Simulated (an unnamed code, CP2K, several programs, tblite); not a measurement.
Energy against volume for a 7-atom cell of CsLiMoO4 (F-43m) from a materials database, at fixed shape and fractional coordinates, computed by several methods (PBE and r2SCAN, where shown, with plane waves in the unnamed code); the cell shown is that of r2SCAN. With free coordinates or axes held, a curve is too stiff, and on another method's shape its minimum isn't the method's own volume. The symmetry is F-43m (No. 216, cubic); conventional cell a = 8.414 Å, 21.28 Å³ an atom. Around Cs lie 12 O at 3.50 Å and 4 Li at 3.64 Å; around Li lie 4 O at 1.88 Å and 4 Cs at 3.64 Å; around Mo lie 4 O at 1.76 Å; around O lie 1 Mo at 1.76 Å and 1 Li at 1.88 Å and 3 Cs at 3.50 Å. Calculated for a static, non-magnetic cell. Energies count from each curve's lowest point; fits are third-order Birch-Murnaghan.

```yaml
crystal:
  lattice:
    - [0.00000, 4.20709, 4.20709]
    - [4.20709, 0.00000, 4.20709]
    - [4.20709, 4.20709, 0.00000]
  atoms:
    - { symbol: Cs, position: [0.75000, 0.75000, 0.75000] }
    - { symbol: Li, position: [0.50000, 0.50000, 0.50000] }
    - { symbol: Mo, position: [0.25000, 0.25000, 0.25000] }
    - { symbol: O, position: [0.88701, 0.37100, 0.37100] }
    - { symbol: O, position: [0.37100, 0.37100, 0.88701] }
    - { symbol: O, position: [0.37100, 0.88701, 0.37100] }
    - { symbol: O, position: [0.37100, 0.37100, 0.37100] }
```

Question: r2SCAN, on the shape of its own relaxed cell, gives

| V (Å³/atom) | E (meV/atom) |
| --- | --- |
| 19.999 | 22.96 |
| 20.637 | 5.46 |
| 21.275 | 0.00 |
| 21.914 | 4.87 |
| 22.552 | 18.55 |

What equilibrium volume and bulk modulus follow?

Answer: V₀ = 21.28 Å³ an atom and B₀ = 86 GPa.

Question: GFN2-xTB (tblite), on the shape of the cell shown, as a cluster of 28 atoms at the zone centre, gives
```csv
V (Å³/atom),E (meV/atom)
18.722,39.86
19.999,5.97
21.275,0.00
22.552,13.90
23.828,42.29
```
What equilibrium volume and bulk modulus follow?

Answer: V₀ = 20.96 Å³ an atom and B₀ = 44 GPa.

PBE/SZV (CP2K), on the shape of the cell shown:
```csv
V (Å³/atom),E (meV/atom)
18.722,344.45
19.999,167.85
21.275,62.35
22.552,10.63
23.828,0.00
```
The lowest point is an end point, so the minimum isn't bracketed.

PBE/DZVP (CP2K), on the shape of the cell shown:
```csv
V (Å³/atom),E (meV/atom)
18.722,148.76
19.999,45.77
21.275,0.97
22.552,0.00
23.828,32.24
```
V₀ = 21.93 Å³ an atom and B₀ = 81 GPa.

PBE, on the shape of its own relaxed cell:
```tsv
V (Å³/atom)	E (meV/atom)
20.750	21.69
21.412	5.21
22.075	0.00
22.737	4.39
23.399	17.20
```
V₀ = 22.09 Å³ an atom and B₀ = 78 GPa.

Wall time of the runs, where recorded: PBE single point in the unnamed code (5 runs, 7 atoms), 1.6 to 1.7 s each on 2 threads; r2SCAN single point in the unnamed code (5 runs, 7 atoms), 4.2 to 4.4 s each on 2 threads. They ran on Arm Neoverse V2. Each time covers all that its run computed. The hosts were shared, and the unnamed code was a development build.
